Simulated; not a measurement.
# BiClO (P4/nmm): notebook, part 2 of 2

The steps go on from the part before.

### Step 4. Relaxation of cell and atoms, PBEsol+D3(BJ)-ATM

Contents of input.yaml:

```yaml
crystal:
  lattice:
    - [3.88551, 0.0, 0.0]
    - [0.0, 3.88551, 0.0]
    - [0.0, 0.0, 7.3489]
  atoms:
    - { symbol: Bi, position: [0.0, 0.5, 0.67096] }
    - { symbol: Bi, position: [0.5, 0.0, 0.32904] }
    - { symbol: Cl, position: [0.5, 0.0, 0.8528] }
    - { symbol: Cl, position: [0.0, 0.5, 0.1472] }
    - { symbol: O, position: [0.5, 0.5, 0.5] }
    - { symbol: O, position: [0.0, 0.0, 0.5] }
hamiltonian:
  xc: pbesol
  pseudopotentials: { kind: paw }
  dispersion: d3bjatm
kpoints:
  mp_grid: { grid: [7, 7, 4] }
scf:
  occupations: { method: fermi_dirac, width: 0.05 }
output:
  forces: true
  stress: true
  eigenvalues: true
relax:
  f_tol: 0.01
  max_steps: 40
  cell: { stress_tol: 0.05 }
```

Potentials or basis: built-in PAW.

Command:

```console
> dft run input.yaml --threads 2 --pin off --max-ram 5632MiB --backend cpu --events-out ev --progress --plain --runs-dir out
```

The log of the run:

```text
Warning: RAYON_NUM_THREADS=2 ignored (pool sized by the plan → 2); use --threads N
Engine: dft, aarch64-unknown-linux-gnu
Pseudopotentials: kind: paw
Pseudopotential: Bi, paw, valence charge 15, recommended cutoff 420 eV (normal), Bi.paw
Pseudopotential: Cl, paw, valence charge 7, recommended cutoff 420 eV (normal), Cl.paw
Pseudopotential: O, paw, valence charge 6, recommended cutoff 420 eV (normal), O.paw
Functional definition: PBEsol
  exchange = pbesol_x
  correlation = pbesol_c
[... 166 lines left out ...]
  k-point 2: bands = ["-13.4017", "-13.1809", "-13.1748", "-13.1748", "-13.1579", "-13.1220", "-13.1131", "-13.0988", "-13.0988", "-13.0848", "-10.0286", "-7.2835", "-5.7939", "-4.8616", "-0.7208", "1.4157", "3.8773", "3.8773", "5.9390", "6.2147", "6.2147", "6.7538", "7.1656", "7.1656", "7.5625", "7.5625", "7.9911", "8.1472", "11.0354", "11.4974", "13.8693", "13.8693", "15.5717", "15.5717"]
  k-point 29: bands = ["-13.3830", "-13.3741", "-13.1554", "-13.1534", "-13.1013", "-13.1005", "-13.1004", "-13.0961", "-13.0957", "-13.0957", "-8.2650", "-8.1030", "-4.8575", "-4.8069", "-1.4117", "-1.2465", "3.5467", "3.6533", "5.1345", "5.8296", "5.9765", "6.1644", "6.5081", "6.5156", "6.9851", "7.1328", "7.6711", "7.7995", "12.6671", "13.1633", "14.4995", "14.8008", "15.1145", "15.2272"]
--- Relaxed structure (6 steps of the walk, 6 accepted, 2 SCFs on fresh bases) ---
  F+E_penalty+E_count = -27731.51388566 eV   max|allowed force component| = 3.857e-3 eV/Å   (the final SCF, on the basis selected at the relaxed cell)
  cell:  # Å, volume = 106.6321 Å³
    - [3.862521387215536, 3.893340541005884e-34, 0.0]
    - [3.893340541005884e-34, 3.862521387215536, 0.0]
    - [0.0, 0.0, 7.147365219742681]
  atoms:
    - { symbol: Bi, position: [5.266491569733288e-35, 0.5, 0.6762740200027634] }
    - { symbol: Bi, position: [0.5, 1.277898689714694e-35, 0.3237259799972365] }
    - { symbol: Cl, position: [0.5, 1.1617260815588126e-36, 0.8569976947506428] }
    - { symbol: Cl, position: [-5.886078813231319e-35, 0.5, 0.14300230524935714] }
    - { symbol: O, position: [0.5, 0.5, 0.49999999999999994] }
    - { symbol: O, position: [1.5489681087450844e-35, -5.8086304077940666e-36, 0.49999999999999994] }
```

It took 30 s on 2 threads of Arm Neoverse V1, shared host; peak memory 0.43 GiB.

What came out:

```
Free energy                            : -27731.5139 eV
Relaxed volume                         : 17.77 Å³/atom
Relaxed cell                           : a = 3.863 Å, b = 3.863 Å, c = 7.147 Å, α = 90.00°, β = 90.00°, γ = 90.00°
Space group after relaxing (to 0.05 Å) : P4/nmm (No. 129)
Energy gained by relaxing              : 5.4 meV/atom
Ionic steps                            : 8
Pressure after relaxing                : 0.0 GPa
Largest force after relaxing           : 0.004 eV/Å
Band gap on the k mesh                 : 2.60 eV, indirect (least direct gap 2.89 eV)
```

Forces on the atoms (eV/Å):
```
Bi   0.000  0.000 -0.002
Bi   0.000  0.000  0.002
Cl   0.000  0.000 -0.004
Cl   0.000  0.000  0.004
O    0.000  0.000  0.000
O    0.000  0.000  0.000
```

The path:
| step | energy change (eV) | largest force (eV/Å) | volume (Å³) |
| --- | --- | --- | --- |
| 1 | 0.0000 | 0.1050 | 110.95 |
| 2 | -0.0197 | 0.2731 | 105.61 |
| 3 | -0.0349 | 0.0829 | 107.24 |
| 4 | -0.0365 | 0.0162 | 107.19 |
| 5 | -0.0378 | 0.0069 | 106.78 |
| 6 | -0.0322 | 0.0067 | 106.78 |
| 7 | -0.0325 | 0.0039 | 106.63 |
| 8 | -0.0323 | 0.0039 | 106.63 |

Final structure:
```
Bi Cl O
1.0
     3.86252    0.00000    0.00000
     0.00000    3.86252    0.00000
     0.00000    0.00000    7.14737
Bi Cl O
2 2 2
Cartesian
  0.0000 1.9313 4.8336
  1.9313 0.0000 2.3138
  1.9313 0.0000 6.1253
  0.0000 1.9313 1.0221
  1.9313 1.9313 3.5737
  0.0000 0.0000 3.5737
```

Levels at points of the mesh, in eV from the valence-band top:
```csv
k point,band 26,band 27,band 28,band 29,band 30,band 31
"(0.00, 0.00, 0.00)",-1.13,-1.13,-0.74,3.27,3.96,5.37
"(0.00, 0.00, -0.50)",-0.87,-0.45,-0.29,2.60,3.06,5.43
```

Caveat: odd divisions of the mesh miss points on the zone boundary, where band edges often lie, so the gap on the mesh can be too wide; the plane-wave basis is chosen anew once the cell has moved, so the energies of steps on either side of that aren't comparable; spin-orbit coupling is left out, which as a rule narrows the gap of such compounds by several tenths of an eV; the PAW data sets come from PBE, with cores solved anew for the run's functional, which leaves a small shift of forces and pressure.

### Step 5. Overview

| level | gap on the mesh (eV) | pressure (GPa) | relaxed volume (Å³/atom) |
| --- | --- | --- | --- |
| PBEsol | 2.52 | 0.0 | 18.46 |
| PBEsol+D3(BJ) | 2.61 | 0.0 | 17.68 |
| PBEsol+D3(BJ)-ATM | 2.60 | 0.0 | 17.77 |

Alike in all rows: task relaxation of cell and atoms; potentials or basis built-in PAW; no spin polarisation; cell relaxed; k mesh 7 × 7 × 4; cutoff (eV) 420; smearing fermi-dirac 0.05 eV.

Caveats: odd divisions of the mesh miss points on the zone boundary, where band edges often lie, so the gap on the mesh can be too wide; the plane-wave basis is chosen anew once the cell has moved, so the energies of steps on either side of that aren't comparable; spin-orbit coupling is left out, which as a rule narrows the gap of such compounds by several tenths of an eV; the PAW data sets come from PBE, with cores solved anew for the run's functional, which leaves a small shift of forces and pressure.

Total energies depend on the potentials used, so only differences within one code and one set of settings carry meaning.

### Step 6. Comparison with measurements

Step 2. The cell as given is a measured one (18.49 Å³/atom); PBEsol puts the equilibrium volume -0.2 % from it, thermal expansion not counted.

Step 3. The cell as given is a measured one (18.49 Å³/atom); PBEsol+D3(BJ) puts the equilibrium volume -4.4 % from it, thermal expansion not counted.

Step 4. The cell as given is a measured one (18.49 Å³/atom); PBEsol+D3(BJ)-ATM puts the equilibrium volume -3.9 % from it, thermal expansion not counted.
